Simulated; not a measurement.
## Field gradients of NbN from run to run

Cell of run 1: a structure deposited in the COD.

```
Nb N
1.0
     2.96700    0.00000    0.00000
    -1.48350    2.56950    0.00000
     0.00000    0.00000    5.53800
Nb N
2 2
Direct
  0.33333 0.66667 0.25000
  0.66667 0.33333 0.75000
  0.00000 0.00000 0.00000
  0.00000 0.00000 0.50000
```

Atom numbers follow the list; atoms alike are taken as one site, whose name carries the number of the first.

Relaxed positions (PBE, cell held):

```
CELL_PARAMETERS angstrom
2.96700 0.00000 0.00000
-1.48350 2.56950 0.00000
0.00000 0.00000 5.53800
ATOMIC_POSITIONS crystal
Nb 0.33333 0.66667 0.25000
Nb 0.66667 0.33333 0.75000
N 0.00000 0.00000 0.00000
N 0.00000 0.00000 0.50000
```

All runs are DFT with the program (plane waves and PAW, scalar-relativistic unless spin–orbit coupling is named, Γ-centred meshes, Fermi–Dirac smearing where given) in this cell. Start moments of run 1 as typed (μB): 2 on each Nb, none on the rest.

Run 1: PBE, parallel start moments, atoms as given; 420 eV, 18×18×9 k-points, smearing 0.05 eV.
Run 2: r2SCAN, parallel start moments, at the relaxed atoms; 500 eV, 18×18×9 k-points, smearing 0.05 eV.
Run 3: PBE with spin–orbit coupling, parallel start moments, at the relaxed atoms; 420 eV, 18×18×9 k-points, smearing 0.05 eV.
Run 4: LDA, parallel start moments, at the relaxed atoms; 420 eV, 18×18×9 k-points, smearing 0.05 eV.
Run 5: PBEsol, parallel start moments, at the relaxed atoms; 420 eV, 18×18×9 k-points, smearing 0.05 eV.

**Question.** What does each run give, and what moves the gradients most?

**Answer.** 

| run | Nb V_zz (η) | N V_zz (η) |
| --- | --- | --- |
| 1 | 3.83 (0.00) | -0.80 (0.00) |
| 2 | 3.22 (0.00) | -0.86 (0.00) |
| 3 | 3.85 (0.00) | -0.80 (0.00) |
| 4 | 4.10 (0.00) | -0.82 (0.00) |
| 5 | 3.94 (0.00) | -0.81 (0.00) |

V_zz in 10²¹ V/m². Against run 1, the gradient tensors on these sites move by at most 0.61 in run 2 (Nb), 0.02 in run 3, 0.27 in run 4 (Nb), 0.11 in run 5 (Nb). Taken one at a time, the functional (between the two that differ most) moves the tensors on these sites by up to 0.87 (largest principal value of the change, on Nb), spin–orbit coupling by 0.02.

In run 2 the program didn't check the stability of the electronic state in full, so a lower one may lie near. In runs 1, 2, 3, 4, 5 there is no gap above 0.1 eV, so the gradients can move by 10 % or more with the k-mesh. In runs 1, 2, 3, 4, 5 the start moments die out. The cell isn't the equilibrium one in runs 1, 3, 4 (calculated pressure 5, 5, -9 GPa), and the entry's cell may itself be off.

Timing: 5 timed runs behind this (inputs of 4 atoms) took 15 to 94 s of wall time each (median 17 s), on one thread of AMD EPYC 9R14 (Zen 4). Launch command: `dft run input.yaml --threads 1 --pin off --max-ram 3072MiB --backend cpu --events-out ev --progress --plain --runs-dir out`. The hosts were shared, and the program was a development build.
